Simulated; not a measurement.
# Formation energy of HCl

Method: PBE, scalar-relativistic; no spin polarisation; PAW, 420 eV, Γ-centred 10×10×10 mesh, 0.05 eV Gaussian smearing. The datasets are the program's generated set soft_2.

The chain of runs began from a cell as deposited in COD, expanded in volume. The relaxed cell keeps the space group but stands far from the database's in volume, proportions or bond lengths, so the results may not describe the measured structure. The database's entry of this formula in the relaxed cell's space group, Fm-3m, has axes of 5.475 × 5.475 × 5.475 Å and 20.52 Å³/atom (1967), the relaxed one 4.531 × 4.531 × 4.531 Å and 11.63.

Symmetry: Fm-3m, No. 225, cubic system. Conventional cell: a = 4.531 Å, b = 4.531 Å, c = 4.531 Å, α = 90.00°, β = 90.00°, γ = 90.00°. H (site symmetry m-3m) is surrounded by 6 Cl at 2.27 Å. Cl (site symmetry m-3m) is surrounded by 6 H at 2.27 Å. (Neighbours are counted to 15 % beyond the shortest distance.)

The elements were computed in their standard states (gases as isolated molecules) with the same datasets, cutoff and functional. Total energies depend on the potentials used, so only differences within one code and one set of settings carry meaning.

Energy of the relaxed cell (2 atoms, smearing extrapolated to zero): -1093.853 eV. Elements, in eV/atom: H -15.872, Cl -1079.444.

**Question.** What is the formation energy?

**Answer.** [-1093.853 − (1 × -15.872 + 1 × -1079.444)] / 2 = 0.73 eV/atom, or 71 kJ per mole of atoms.

The value is for 0 K, without zero-point energy and without any correction for the binding of gas molecules. Uncorrected semilocal values for oxides, chalcogenides and halides often miss by tenths of an eV an atom. A positive value means that this structure is unstable even against the elements at this level.

The PBE single point behind this (2 atoms in its input) needed 2.7 s (wall time) on 4 threads of Arm Neoverse V1, with a peak memory of 0.26 GiB. Command: `dft run input.yaml --threads 4 --pin off --max-ram 7168MiB --backend cpu --events-out ev --progress --plain --runs-dir out`. The host was shared, and the program was a development build.
